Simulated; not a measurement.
**MnPt₃: a faulty run and its cure**

The input below was meant for crystalline MnPt₃, with r2SCAN, plane waves and PAW.

```yaml
crystal:
  lattice:
    - [3.897, 0.0, 0.0]
    - [0.0, 3.897, 0.0]
    - [0.0, 0.0, 3.897]
  atoms:
    - { symbol: Mn, position: [0.0, 0.0, 0.0], spin: 4.44 }
    - { symbol: Pt, position: [0.0, 0.5, 0.5], spin: 0.21 }
    - { symbol: Pt, position: [0.5, 0.0, 0.5], spin: 0.21 }
    - { symbol: Pt, position: [0.5, 0.5, 0.0], spin: 0.21 }
basis:
  ecutwfc: 500
kpoints:
  mp_grid: { grid: [12, 12, 12] }
hamiltonian:
  xc: pbe96
scf:
  occupations: { method: gaussian, width: 0.1 }
output:
  forces: true
  stress: true
  eigenvalues: true
  populations: true
magnetization:
  spin_polarized: true
```

Command:

```bash
dft run input.yaml --threads 1 --pin off --max-ram 2560MiB --backend cpu --events-out ev --progress --plain --runs-dir out
```

Output, shortened:

```text
Error: YAML parse error: error: line 16 column 7: hamiltonian.xc: unknown variant `pbe96`, expected one of `lda`, `lda-pw`, `pw92`, `pbe`, `pbesol`, `rpbe`, `revpbe`, `blyp`, `pbe0`, `revpbe0`, `b3lyp`, `b3lyp5`, `hse06`, `wpbeh`, `hiss`, `lc_wpbe`, `cam_b3lyp`, `hf`, `r2scan`, `r2scanh`, `r2scan0`, `r2scan50`
  --> <input>:16:7
   |
14 |   mp_grid: { grid: [12, 12, 12] }
15 | hamiltonian:
16 |   xc: pbe96
   |       ^ hamiltonian.xc: unknown variant `pbe96`, expected one of `lda`, `lda-pw`, `pw92`, `pbe`, `pbesol`, `rpbe`, `revpbe`, `blyp`, `pbe0`, `revpbe0`, `b3lyp`, `b3lyp5`, `hse06`, `wpbeh`, `hiss`, `lc_wpbe`, `cam_b3lyp`, `hf`, `r2scan`, `r2scanh`, `r2scan0`, `r2scan50`
17 | scf:
18 |   occupations: { method: gaussian, width: 0.1 }
   |
```

Question: Name the fault and the cure.

Answer: The fault is a functional's name that the program doesn't know. The name isn't in the program's list. The cure is a listed name.

Fix (which also takes the starting moments of the reference run):

```diff
 crystal:
   atoms:
-    - { symbol: Mn, position: [0.0, 0.0, 0.0], spin: 4.44 }
-    - { symbol: Pt, position: [0.0, 0.5, 0.5], spin: 0.21 }
-    - { symbol: Pt, position: [0.5, 0.0, 0.5], spin: 0.21 }
-    - { symbol: Pt, position: [0.5, 0.5, 0.0], spin: 0.21 }
+    - { symbol: Mn, position: [0.0, 0.0, 0.0], spin: 4.45 }
+    - { symbol: Pt, position: [0.0, 0.5, 0.5], spin: 0.27 }
+    - { symbol: Pt, position: [0.5, 0.0, 0.5], spin: 0.27 }
+    - { symbol: Pt, position: [0.5, 0.5, 0.0], spin: 0.27 }
 hamiltonian:
-  xc: pbe96
+  xc: r2scan
```

With the mended input the run converges and gives no gap, a pressure of 2.13 GPa.

Time of the mended run: 39 s on 1 thread of AMD EPYC 9R45 96-Core Processor (Zen 5) (shared host), peak memory 0.82 GiB.